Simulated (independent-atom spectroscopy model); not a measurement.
# X-ray fluorescence of Sr₂HN

Material: Sr₂HN, density 3.98 g/cm³ (from a DFT-relaxed cell). Calculated with the Sherman equation for a thick sample under monochromatic light: primary fluorescence only, ideal detector. Only a fixed set of main lines is modelled (Kα, Kβ; from Sc Lℓ, Lη, Lα, Lβ1-4,6,15, Lγ1-3; from Gd Mα and Mβ, which are rough), and Siegbahn partners within 80 eV are merged at their weighted mean. Lines under 1 keV or 0.3 % are left out.

Conditions: 15 keV photons, incidence 30°, take-off 60° from the surface.

```csv
energy (keV),assignment,relative intensity,depth (μm)
1.582,Sr Lℓ,2.9,1.8
1.649,Sr Lη,1.3,2.0
1.806,"Sr Lα1,2",100.0,2.5
1.872,Sr Lβ1,52.4,2.7
1.902,Sr Lβ6,0.66,2.8
1.943,"Sr Lβ3,4",5.1,0.81
2.196,"Sr Lγ2,3",0.64,0.80
```

The depth is the 1/e sampling depth of each line in this geometry.

No peak is listed for H, N: its lines are not excited, lie outside the range or fall under the cut.
